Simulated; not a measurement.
# Y on a Zn site in ZnO

All numbers are calculated (PBE, collinear spin where a state has unpaired electrons to hold, no spin-orbit coupling; PAW set soft_2, 420 eV, k-mesh 2×2×2 shifted by half a step), not measured.

The relaxed host crystal (Kohn–Sham gap 0.74 eV over the whole zone):

```xyz
4
Lattice="3.2794 0.0000 0.0000 -1.6397 2.8400 0.0000 0.0000 0.0000 5.2932" Properties=species:S:1:pos:R:3 pbc="T T T"
Zn    1.6397    0.9467    2.6498
Zn    0.0000    1.8934    0.0032
O     1.6397    0.9467    4.6564
O     0.0000    1.8934    2.0099
```

Supercell of 36 atoms, rows of the matrix [[1,2,1],[-2,-1,1],[1,-1,1]] times the cell vectors; Y on a Zn site at (0.667, 0.333, 0.501) in fractions of the cell above. Atoms are relaxed at the host's cell; charged cells sit in a uniform background.

Distances from the Y atom (Å), by shell of the perfect crystal:

```
shell      perfect crystal            charge +1             charge 0
  4 O                 2.00  2.14 (2.13 to 2.16)  2.14 (2.13 to 2.15)
12 Zn  3.27 (3.25 to 3.28)  3.34 (3.28 to 3.38)  3.34 (3.28 to 3.38)
  1 O                 3.29                 3.08                 3.06
```

```tsv
charge	moment of the cell (μB)	moment on Y (μB)	gap of the cell on the mesh (eV)	carriers
+1	0.00	0.00	2.08	none in the bands
0	0.49	0.00	0.00	in a band of the host or near its edge
```

On this mesh the host's own supercell has a gap of 1.98 eV.

Question: What do these numbers say about the valence and the carriers?

Answer: At charge 0 a carrier lies in a band of the host or at its edge (levels aligned by the semicore states), so it isn't shown to be bound to the defect (semilocal functionals spread carriers too far and can miss a bound one), and no level is taken from that state.

No formation energy is given, since the neutral cell holds a carrier in a band.

Caveats: semilocal functionals make gaps too small, which shifts levels too; small supercell, so energies and levels can be off by tenths of an eV; the atoms kept the symmetry of the start, so a distorted state could lie lower.

The numbers fit Y³⁺ on a Zn²⁺ site, a donor with one electron more than the host bonding needs. In the +1 cell that electron is gone and no carriers remain in the bands. In the neutral cell it enters a host-like state, probably the dispersive Zn 4s-derived conduction band, rather than forming Y²⁺ with an occupied 4d orbital. The zero moment on Y supports this, and the fractional cell moment of 0.49 μB suggests a partly polarised band carrier, not a localised spin.

The geometry agrees: the four Y–O distances average 2.14 Å in both charge states, so the added electron barely affects the Y–O bonds. Their expansion from 2.00 Å reflects the larger size of Y³⁺ compared with Zn²⁺. The next O moves inward, as expected for a cation that favours higher coordination, but at 3.06 to 3.08 Å it is still too far away for a normal Y–O bond. Donor character alone doesn't establish n-type conductivity, because compensation by acceptors such as zinc vacancies wasn't examined.

Timing: 6 of the runs behind this needed 1.7 to 75 s of wall time each (median 12 s), on 8 threads of Arm Neoverse V1. For example: PBE single point (36 atoms), 7.4 s; PBE cell relaxation (4 atoms), 7.5 s; PBE phonon run, 17 s; PBE relaxation (2 runs, 36 atoms), 20 to 75 s each. Launch command: `dft run input.yaml --threads 8 --pin off --max-ram 16384MiB --backend cpu --events-out ev --progress --plain --runs-dir out`. This isn't a like-for-like benchmark. The machines were shared, so the times are rough. The program was a development build.
